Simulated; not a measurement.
The system is CaCl2 (Hydrophilite).

```
Ca Cl
1.0
     6.24000    0.00000    0.00000
     0.00000    6.43000    0.00000
     0.00000    0.00000    4.20000
Ca Cl
2 4
Direct
  0.50000 0.50000 0.50000
  0.00000 0.00000 0.00000
  0.22500 0.82500 0.50000
  0.77500 0.17500 0.50000
  0.72500 0.67500 0.00000
  0.27500 0.32500 0.00000
```

Base run:

* Program: an electronic-structure code
* Functional: PBEsol
* Potentials or basis: all-electron LAPW, scalar-relativistic
* Cutoff: 177 eV
* Density cutoff: 710 eV
* Basis error allowed: 0.002 eV/atom
* k mesh: 5 × 4 × 6
* Occupations: fermi-dirac, width 0.05 eV
* Spin: no spin polarisation

Its results: band gap on the k mesh 5.29 eV, direct; pressure -0.9 GPa; largest force 0.197 eV/Å.

The run is repeated on the same cell with these changes: functional from PBEsol to LDA. What comes out?

Band gap on the k mesh 5.11 eV, direct; pressure -2.7 GPa; largest force 0.216 eV/Å.

LDA binds more tightly than PBEsol, so the same cell stands under less pressure.

Not every run made on this cell is shown here.

Wall time of the runs with 6 atoms in the input: LDA band structure, 7.8 s; PBEsol band structure, 8.1 s. They ran on 4 threads of Intel Xeon 6975P-C (Granite Rapids). This isn't a like-for-like benchmark. The hosts were shared, and the program was a development build.
